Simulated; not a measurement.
## ZrO2 with vanadium replacing Zr: field gradients at two levels of theory

Cell: a supercell of ZrO2 (baddeleyite type, P2_1/c) built from an entry of the Crystallography Open Database (COD; perhaps a calculated or model structure), with the ions relaxed around the defect (PBE).

```
V Zr O
1.0
    -5.99646    5.20230    5.25516
     4.30094   -5.20230    5.25516
     5.99646    5.20230   -5.25516
V Zr O
1 15 32
Cartesian
  1.0680 0.2133 1.0416
  0.3301 0.2179 6.3761
  1.2453 5.4233 1.0999
  6.4042 0.2294 1.1174
  3.4358 2.7698 1.5436
  -1.6942 7.9881 1.5835
  -2.5500 2.8676 6.7324
  -1.6860 2.8437 1.4866
  3.0581 5.0037 4.0987
  3.8961 4.9875 -1.0901
  3.0475 -0.1662 4.1341
  -2.0971 4.9445 4.1518
  0.8710 2.3928 3.8119
  5.9200 -2.8108 3.7585
  6.7846 2.3756 -1.5167
  5.9640 2.3732 3.7181
  1.8949 3.9757 2.5254
  7.0327 -1.2604 2.5322
  1.8624 -0.9935 2.3136
  1.0981 -1.2618 7.7178
  2.6674 1.2071 0.2509
  1.9378 1.3092 5.4642
  2.8189 6.5114 0.1211
  7.9993 1.3164 0.1225
  2.4876 1.4433 2.9351
  -2.7722 6.5049 2.8229
  2.3752 6.5298 2.7428
  3.2630 6.4772 -2.5236
  1.5979 3.8599 5.1808
  2.3283 3.8194 -0.1055
  1.4958 -1.3453 5.0871
  -3.6344 3.8233 5.0732
  0.1884 1.5066 1.7815
  -0.8445 1.6934 7.1223
  0.0379 6.9234 1.8191
  5.1855 1.6870 1.8192
  4.6678 4.2732 0.7778
  -0.3086 9.5380 0.7946
  -1.2550 4.2513 5.9951
  -0.4350 4.2521 0.7676
  4.2873 3.5433 3.4066
  5.1124 3.5229 -1.8606
  4.1645 -1.7164 3.4011
  -0.8505 3.4709 3.3512
  -0.3779 0.9101 4.4573
  4.7953 -4.3630 4.5117
  5.6181 0.9099 -0.7904
  4.7864 0.8823 4.4619
```

Atom numbers follow the list; atoms alike are taken as one site, whose name carries the number of the first.

First run. Method: Kohn–Sham DFT, PBE, plane waves and PAW, scalar-relativistic, 420 eV cutoff, Γ-centred 3×3×3 k-points, Fermi–Dirac smearing 0.01 eV, cell charge +1.

| site | atom | V_zz (10²¹ V/m²) | η |
| --- | --- | --- | --- |
| V | 1 | 5.11 | 0.28 |
| Zr10 | 10 | 4.36 | 0.39 |
| Zr15 | 15 | 10.28 | 0.04 |
| O19 | 19 | 3.71 | 0.66 |
| O21 | 21 | 3.83 | 0.33 |
| O23 | 23 | 1.06 | 0.94 |
| O25 | 25 | -2.42 | 0.28 |
| O33 | 33 | 3.08 | 0.77 |
| O35 | 35 | 0.91 | 0.53 |
| O38 | 38 | 4.07 | 0.41 |
| O39 | 39 | -0.80 | 0.93 |
| O43 | 43 | 1.07 | 0.67 |
| O46 | 46 | 4.28 | 0.21 |
| O48 | 48 | 1.06 | 0.46 |

Second run. The same atoms and settings, except that the functional is r2SCAN and the cutoff is 500 eV.

(1) Given the first result, estimate the second.

Answers

(1) 

| site | atom | V_zz | η | change of V_zz |
| --- | --- | --- | --- | --- |
| V | 1 | 5.06 | 0.27 | -0.05 |
| Zr10 | 10 | 4.35 | 0.40 | -0.01 |
| Zr15 | 15 | 10.52 | 0.04 | +0.24 |
| O19 | 19 | 4.07 | 0.62 | +0.36 |
| O21 | 21 | 4.22 | 0.33 | +0.39 |
| O23 | 23 | -1.08 | 1.00 | – |
| O25 | 25 | -2.57 | 0.28 | -0.15 |
| O33 | 33 | 3.49 | 0.72 | +0.41 |
| O35 | 35 | 0.87 | 0.65 | -0.04 |
| O38 | 38 | 4.50 | 0.31 | +0.43 |
| O39 | 39 | 0.76 | 0.97 | – |
| O43 | 43 | 1.09 | 0.51 | +0.02 |
| O46 | 46 | 4.60 | 0.18 | +0.32 |
| O48 | 48 | 1.03 | 0.60 | -0.03 |

The largest change of V_zz along a kept axis is on O38, from 4.07 to 4.50. In per cent, |V_zz| changes by -1 on V, 0 to +2 on Zr, -4 to +13 on O (all sites that start above 0.5, bar those whose gradient vanishes or changes sign or whose main axis turns by over 40°). Where |V_zz| stays above 0.1 and the axes keep their order, η moves most on O43, from 0.67 to 0.51. On O23, O39 the largest principal value lies along another axis in the second run, so the two V_zz can't be compared directly. The table leaves out 34 of the 48 sites, with |V_zz| up to 10.13; their tensors move by 0.13 at most along any direction. The statements above cover all sites.

The defect repeats with the cell of 48 atoms, so it feels its images: sites between two images don't show the values beside a lone defect, and zeros or small values of η there can come from the images' arrangement. O and Zr carry a gradient in the pure host already, so the values there aren't the defect's effect alone. A uniform background compensates the cell's charge. Without spin–orbit coupling (the program notes it for Zr) the gradients can shift by some per cent, and by up to a factor of two, as the program warns.

Of two timed runs behind this (inputs of 48 atoms), the shorter needed 97 s of wall time and the longer 12 min, on 4 threads of Arm Neoverse V1 or Intel Xeon 6975P-C (Granite Rapids). Launch command: `dft run input.yaml --threads 4 --pin off --max-ram 8192MiB --backend cpu --events-out ev --progress --plain --runs-dir out`. The machines were shared, and the program was a development build.
